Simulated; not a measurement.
Space group Pm-3m (No. 221). a = 3.943 Å, b = 3.943 Å, c = 3.943 Å, α = 90.00°, β = 90.00°, γ = 90.00°
```json
{"atom": "Sc", "site": "1a", "symmetry": "m-3m", "x": "0.0000", "y": "0.0000", "z": "0.0000"}
{"atom": "Pd", "site": "3c", "symmetry": "4/mm.m", "x": "0.0000", "y": "0.5000", "z": "0.5000"}
```

Equation of state of this ScPd$_{3}$ structure (not necessarily the ground state), with shape and atoms relaxed at each volume where symmetry leaves them free. It has no gap at any of these volumes. Level of theory: DFT PBEsol, scalar-relativistic, plane waves, PAW.

Plane waves to 420 eV, a k mesh through Γ of 10×10×10 on the computed 4-atom cell and Gaussian smearing (0.10 eV); no spin polarisation.

```
V (Å³/atom) E − E(largest V) (meV/atom) P (GPa)
     14.405                         7.35    12.15
     14.865                       -17.83     5.54
     15.324                       -25.63     0.01
     15.784                       -18.88    -4.61
     16.244                         0.00    -8.47
```

**Question.** Fit a third-order Birch–Murnaghan equation to E(V).

**Answer.** V0 = 15.33 Å³/atom, B0 = 168 GPa, B0' = 5.0.

Wall times with 4 atoms in the input, where recorded: PBEsol single point (7 runs), 5.9 to 7.4 s each; PBEsol cell relaxation, 41 s. They ran on one thread of Arm Neoverse V1. This isn't a like-for-like benchmark. The hosts were shared, so the times are rough. The program was a development build.
